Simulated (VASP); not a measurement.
# HgS (P3_221) in VASP: single point with PBE

Aim: the single point of HgS with PBE.

Everything below comes from runs of VASP 6.6.1. Logs are shortened: lines on timing, memory, paths and dates and some standing lists are left out, and cuts for length are marked.

## (1) The cell of the first run

The structure is trigonal, space group P3_221 (No. 154). Conventional cell: a = 4.145 Å, b = 4.145 Å, c = 9.496 Å, α = 90.00°, β = 90.00°, γ = 120.00°. Hg (site symmetry 2) has 4 S at 2.37 to 3.09 Å within 3.1 Å. S (site symmetry 2) has 4 Hg at 2.37 to 3.09 Å within 3.1 Å.

## (2) Single point, PBE

Input file INCAR:

```
PREC = Accurate ; ENCUT = 500
EDIFF = 1E-6 ; ISMEAR = 0
SIGMA = 0.01 ; LREAL = F
LASPH = T ; NELM = 120
ALGO = Normal ; ISIF = 2
LWAVE = F ; LCHARG = F
GGA = PE ; NBANDS = 36
GGA_COMPAT = F ; LUSENCCL = F
```

Input file KPOINTS:

```
Automatic mesh
0
Gamma
  6 6 2
```

Input file POSCAR:

```
HgS
1.0
    4.1450000000      0.0000000000      0.0000000000
   -2.0725000000      3.5896752987      0.0000000000
    0.0000000000      0.0000000000      9.4960000000
Hg S
3 3
Direct
    0.7198000000      0.0000000000      0.6666666667
    0.0000000000      0.7198000000      0.3333333333
    0.2802000000      0.2802000000      0.0000000000
    0.4889000000      0.0000000000      0.1666666667
    0.0000000000      0.4889000000      0.8333333333
    0.5111000000      0.5111000000      0.5000000000
```

Potentials or basis: VASP PAW PBE potentials, release 64 (Hg, S).

On the command line:

```
$ cat potpaw_PBE.64/Hg/POTCAR potpaw_PBE.64/S/POTCAR > POTCAR
$ mpirun -np 1 vasp_std > vasp.out
```

OUTCAR:

```text
PREC = Accurate
   ENCUT = 500
   EDIFF = 1E-6
   ISMEAR = 0
   LREAL = F
   LASPH = T
   NELM = 120
   ISIF = 2
   GGA = PE

 ion  position               nearest neighbor table
   1  0.720  0.000  0.667-   5 2.37   6 2.37   5 3.09   6 3.09   5 3.29   6 3.29   3 3.75   2 3.75

   2  0.000  0.720  0.333-   4 2.37   6 2.37   4 3.09   6 3.09   4 3.29   6 3.29   3 3.75   1 3.75

   3  0.280  0.280  0.000-   5 2.37   4 2.37   5 3.09   4 3.09   4 3.29   5 3.29   1 3.75   2 3.75

   4  0.489  0.000  0.167-   2 2.37   3 2.37   2 3.09   3 3.09   2 3.29   3 3.29
   5  0.000  0.489  0.833-   1 2.37   3 2.37   1 3.09   3 3.09   1 3.29   3 3.29
   6  0.511  0.511  0.500-   2 2.37   1 2.37   2 3.09   1 3.09   1 3.29   2 3.29

  LATTYP: Found a hexagonal cell.
 ALAT       =     4.1450000000
 C/A-ratio  =     2.2909529554

  Lattice vectors:

 A1 = (   4.1450000000,   0.0000000000,   0.0000000000)
 A2 = (  -2.0725000000,   3.5896752987,   0.0000000000)
 A3 = (   0.0000000000,   0.0000000000,   9.4960000000)

Analysis of symmetry for initial positions (statically):
=====================================================================
 Subroutine PRICEL returns:
 Original cell was already a primitive cell.

 Routine SETGRP: Setting up the symmetry group for a
 hexagonal supercell.

 Subroutine GETGRP returns: Found  6 space group operations
 (whereof  2 operations were pure point group operations)
 out of a pool of 24 trial point group operations.

The static configuration has the point symmetry C_2 .
 The point group associated with its full space group is D_3 .

Analysis of symmetry for dynamics (positions and initial velocities):
=====================================================================
 Subroutine PRICEL returns:
 Original cell was already a primitive cell.

 Routine SETGRP: Setting up the symmetry group for a
 hexagonal supercell.

 Subroutine GETGRP returns: Found  6 space group operations
 (whereof  2 operations were pure point group operations)
 out of a pool of 24 trial point group operations.

The dynamic configuration has the point symmetry C_2 .
 The point group associated with its full space group is D_3 .

 Subroutine INISYM returns: Found  6 space group operations
 (whereof  2 operations are pure point group operations),
 and found     1 'primitive' translations

----------------------------------------------------------------------------------------

                                     Primitive cell

  volume of cell :     141.2929

  direct lattice vectors                    reciprocal lattice vectors
     4.145000000  0.000000000  0.000000000     0.241254524  0.139288364 -0.000000000
    -2.072500000  3.589675299  0.000000000     0.000000000  0.278576728  0.000000000
     0.000000000  0.000000000  9.496000000     0.000000000 -0.000000000  0.105307498

  length of vectors
     4.145000000  4.145000000  9.496000000     0.278576728  0.278576728  0.105307498

  position of ions in fractional coordinates (direct lattice)
     0.719800000  0.000000000  0.666666667
     0.000000000  0.719800000  0.333333333
     0.280200000  0.280200000  0.000000000
     0.488900000  0.000000000  0.166666667
     0.000000000  0.488900000  0.833333333
     0.511100000  0.511100000  0.500000000

  ion indices of the primitive-cell ions
   primitive index   ion index
                 1           1
                 2           2
                 3           3
                 4           4
                 5           5
                 6           6

----------------------------------------------------------------------------------------

 KPOINTS: Automatic mesh

Automatic generation of k-mesh.
 Grid dimensions read from file:
 generate k-points for:    6    6    2

 Generating k-lattice:

  Cartesian coordinates                     Fractional coordinates (reciprocal lattice)
     0.040209087  0.023214727 -0.000000000     0.166666667 -0.000000000  0.000000000
     0.000000000  0.046429455  0.000000000     0.000000000  0.166666667  0.000000000
     0.000000000 -0.000000000  0.052653749     0.000000000  0.000000000  0.500000000

  Length of vectors
     0.046429455  0.046429455  0.052653749

  Shift w.r.t. Gamma in fractional coordinates (k-lattice)
     0.000000000  0.000000000  0.000000000

 Subroutine IBZKPT returns following result:
 ===========================================

 Found     14 irreducible k-points:

 Following reciprocal coordinates:
            Coordinates               Weight
  0.000000  0.000000  0.000000      1.000000
  0.166667  0.000000  0.000000      6.000000
  0.333333  0.000000  0.000000      6.000000
  0.500000  0.000000  0.000000      3.000000
  0.166667  0.166667  0.000000      6.000000
  0.333333  0.166667  0.000000     12.000000
  0.333333  0.333333  0.000000      2.000000
  0.000000  0.000000  0.500000      1.000000
  0.166667  0.000000  0.500000      6.000000
  0.333333  0.000000  0.500000      6.000000
  0.500000  0.000000  0.500000      3.000000
  0.166667  0.166667  0.500000      6.000000
  0.333333  0.166667  0.500000     12.000000
  0.333333  0.333333  0.500000      2.000000
   k-points           NKPTS =     14   k-points in BZ     NKDIM =     14   number of bands    NBANDS=     36
   number of dos      NEDOS =    301   number of ions     NIONS =      6
   total plane-waves  NPLWV =  63000
   dimension x,y,z NGX =    30 NGY =   30 NGZ =   70
   dimension x,y,z NGXF=    60 NGYF=   60 NGZF=  140
   ions per type =               3   3
   NGX,Y,Z   is equivalent  to a cutoff of  12.03, 12.03, 12.25 a.u.
   NGXF,Y,Z  is equivalent  to a cutoff of  24.06, 24.06, 24.51 a.u.
 SYSTEM =  unknown system
   PREC   = accura    normal or accurate (medium, high low for compatibility)
   ISTART =      0    job   : 0-new  1-cont  2-samecut
   ICHARG =      2    charge: 1-file 2-atom 10-const
   ISPIN  =      1    spin polarized calculation?
   LNONCOLLINEAR =      F non collinear calculations
   LSORBIT =      F    spin-orbit coupling
   LASPH  =      T    aspherical Exc in radial PAW
   ENCUT  =  500.0 eV  36.75 Ry    6.06 a.u.   7.56  7.56 17.31*2*pi/ulx,y,z
   NELM   =    120;   NELMIN=  2; NELMDL= -5     # of ELM steps
   EDIFF  = 0.1E-05   stopping-criterion for ELM
   LREAL  =      F    real-space projection
   EDIFFG = 0.1E-04   stopping-criterion for IOM
   NSW    =      0    number of steps for IOM
   IBRION =     -1    ionic relax: 0-MD 1-quasi-New 2-CG
   NFREE  =      0    steps in history (QN), initial steepest desc. (CG)
   ISIF   =      2    stress and relaxation
   ISYM   =      2    0-nonsym 1-usesym 2-fastsym
   POTIM  = 0.5000    time-step for ionic-motion
   TEBEG  =    0.0;   TEEND  =   0.0 temperature during run
   PSTRESS=    0.0 pullay stress
   NELECT =      54.0000    total number of electrons
   NUPDOWN=      -1.0000    fix difference up-down
   EMIN   =  10.00;   EMAX   =-10.00  energy-range for DOS
   EFERMI =   0.00;   METHOD = LEGACY
   ISMEAR =     0;   SIGMA  =   0.01  broadening in eV -4-tet -1-fermi 0-gaus
   EFERMI_NEDOS =   21; number of points for ismear=-14 and -15
   IALGO  =     38    algorithm
   IMIX   =      4    mixing-type and parameters
     AMIX     =   0.40;   BMIX     =  1.00
     AMIX_MAG =   1.60;   BMIX_MAG =  1.00
  volume/ion in A,a.u.               =      23.55       158.92
  Fermi-wavevector in a.u.,A,eV,Ry     =   1.188044  2.245078 19.203931  1.411449
  Thomas-Fermi vector in A             =   2.324182
   LORBIT       =      0    0 simple, 1 ext, 2 COOP (PROOUT), +10 PAW based schemes
   GGA     = PE    functional components
   LHFCALC =     F    Hartree Fock is set to
   AEXX    =    0.0000 exact exchange contribution
   IVDW    =     0    specifies the selected vdW correction
   LEPSILON=     F    determine dielectric tensor
   LRPA    =     F    only Hartree local field effects (RPA)
 non-spin polarized calculation
 Gauss-broadening in eV      SIGMA  =   0.01
  energy-cutoff  :      500.00
  volume of cell :      141.29
 maximum number of plane-waves:      3614
   NGX = 15   NGY = 15   NGZ = 35

 number of electron      54.0000005 magnetization

 Free energy of the ion-electron system (eV)
  ---------------------------------------------------
  ext. energy  EPLUGINS =         0.00000000
  ---------------------------------------------------
  free energy    TOTEN  =       -13.45786587 eV

  energy without entropy =      -13.45786587  energy(sigma->0) =      -13.45786587

 E-fermi :   2.3609     XC(G=0):  -9.7705

 val. band max:        2.3025714236   @ k =   0.0000   0.0000   0.0000
 cond. band min:       3.7680041183   @ k =   0.0000   0.0000   0.0000
 fundamental gap:      1.4654326947
 Fermi energy:         2.3609059776

 k-point     1 :       0.0000    0.0000    0.0000
  band No.  band energies     occupation
      1     -11.0110      2.00000
      2     -10.0427      2.00000
      3     -10.0427      2.00000
      4      -4.9626      2.00000
      5      -4.9626      2.00000
      6      -4.4957      2.00000
[... 28 lines left out ...]
     35       8.9918      0.00000
     36       9.9546      0.00000

 k-point     2 :       0.1667    0.0000    0.0000
  band No.  band energies     occupation
      1     -10.8826      2.00000
      2     -10.0281      2.00000
      3      -9.9887      2.00000
      4      -5.0137      2.00000
      5      -4.9808      2.00000
      6      -4.4687      2.00000
[... 28 lines left out ...]
     35       8.9994      0.00000
     36       9.4994      0.00000

 k-point     3 :       0.3333    0.0000    0.0000
  band No.  band energies     occupation
      1     -10.5987      2.00000
      2     -10.0082      2.00000
      3      -9.8755      2.00000
      4      -5.0209      2.00000
      5      -4.9500      2.00000
      6      -4.4692      2.00000
[... 28 lines left out ...]
     35       9.0714      0.00000
     36       9.6083      0.00000
[... 352 lines left out ...]
 k-point    13 :       0.3333    0.1667    0.5000
  band No.  band energies     occupation
      1     -10.3264      2.00000
      2     -10.2346      2.00000
      3      -9.6937      2.00000
      4      -5.3779      2.00000
      5      -4.4792      2.00000
      6      -4.4377      2.00000
[... 28 lines left out ...]
     35       9.0947      0.00000
     36       9.7287      0.00000

 k-point    14 :       0.3333    0.3333    0.5000
  band No.  band energies     occupation
      1     -10.2166      2.00000
      2     -10.2166      2.00000
      3      -9.7157      2.00000
      4      -5.3591      2.00000
      5      -4.3999      2.00000
      6      -4.3999      2.00000
[... 28 lines left out ...]
     35       9.4295      0.00000
     36       9.4295      0.00000

------------------------ aborting loop because EDIFF is reached ----------------------------------------

  FORCE on cell =-STRESS in cart. coord.  units (eV):
  Direction    XX          YY          ZZ          XY          YZ          ZX
  --------------------------------------------------------------------------------------
  -------------------------------------------------------------------------------------
  Total        3.9010970      3.9010970      4.4191596      0.0000000      0.0000000      0.0000000
  in kB       44.2361094     44.2361094     50.1106301      0.0000000      0.0000000      0.0000000
  external PRESSURE =      46.1942829 kB  Pullay stress =       0.0000000 kB

 VOLUME and BASIS-vectors are now :
 -----------------------------------------------------------------------------
  energy-cutoff  :      500.00
  volume of cell :      141.29
      direct lattice vectors                 reciprocal lattice vectors
     4.145000000  0.000000000  0.000000000     0.241254524  0.139288364 -0.000000000
    -2.072500000  3.589675299  0.000000000     0.000000000  0.278576728  0.000000000
     0.000000000  0.000000000  9.496000000     0.000000000 -0.000000000  0.105307498

 POSITION                                       TOTAL-FORCE (eV/Angst)
 -----------------------------------------------------------------------------------
      2.98357      0.00000      6.33067         0.004669     -0.000000      0.000000
     -1.49179      2.58385      3.16533        -0.002334      0.004043      0.000000
      0.58071      1.00583      0.00000        -0.002334     -0.004043      0.000000
      2.02649      0.00000      1.58267         0.416540     -0.000000     -0.000000
     -1.01325      1.75499      7.91333        -0.208270      0.360734      0.000000
      1.05925      1.83468      4.74800        -0.208270     -0.360734      0.000000
 -----------------------------------------------------------------------------------
    total drift:                               -0.000004     -0.000007     -0.000000

  FREE ENERGIE OF THE ION-ELECTRON SYSTEM (eV)
  ---------------------------------------------------
  free  energy   TOTEN  =       -13.4578658734 eV

  energy  without entropy=      -13.4578658734  energy(sigma->0) =      -13.45786587
```

Wall time 49 s (1 × NVIDIA H100 80GB with 1 thread of AMD EPYC 7R13 (Zen 3), shared host); peak memory 1.3 GiB.

Results:

```yaml
Free_energy: -13.4579 eV
Pressure: 4.6 GPa
Largest_force: 0.417 eV/Å
Band_gap_on_the_k_mesh: 1.47 eV
```

Forces on the atoms (eV/Å):
```
Hg   0.005  0.000  0.000
Hg  -0.002  0.004  0.000
Hg  -0.002 -0.004  0.000
S    0.417  0.000  0.000
S   -0.208  0.361  0.000
S   -0.208 -0.361  0.000
```

Caveat: the cell stands under pressure; spin-orbit coupling is left out, which moves the levels of the heavy elements.
